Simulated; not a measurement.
Space group P-3m1 (No. 164). a = 3.142 Å, b = 3.142 Å, c = 4.845 Å, α = 90.00°, β = 90.00°, γ = 120.00°
| atom | site | symmetry | x | y | z |
| --- | --- | --- | --- | --- | --- |
| Nb | 2d | 3m. | 0.6667 | 0.3333 | 0.2535 |
| N | 1b | -3m. | 0.0000 | 0.0000 | 0.5000 |

Equation of state of this Nb$_{2}$N structure (not necessarily the ground state), with shape and atoms relaxed at each volume where symmetry leaves them free. It has no gap at any of these volumes. Level of theory: DFT PBE, scalar-relativistic, plane waves, PAW.

Cutoff 420 eV; k points 18×18×10 on the computed 3-atom cell (Γ-centred); Gaussian smearing, width 0.10 eV; no spin polarisation.

```csv
V (Å³/atom),E − E(largest V) (meV/atom),P (GPa)
12.149,99.00,39.37
12.563,13.61,27.01
12.977,-42.31,16.48
13.392,-73.12,7.54
13.806,-82.60,-0.02
14.220,-74.12,-6.36
14.634,-50.60,-11.70
15.186,0.00,-17.42
```

Fit a third-order Birch–Murnaghan equation to E(V).

V0 = 13.81 Å³/atom, B0 = 230 GPa, B0' = 4.6.

Spin polarisation was left out, and a magnetic state may lie lower.

Wall time of the runs with 3 atoms in the input, where recorded: PBE cell relaxation, 52 s on 2 threads of Arm Neoverse N1; PBE fixed-volume relaxation (7 runs), 64 s to 1.7 min each on one thread of Intel Xeon at 2.7 GHz. This isn't a like-for-like benchmark. The hosts were shared, and the program was a development build.
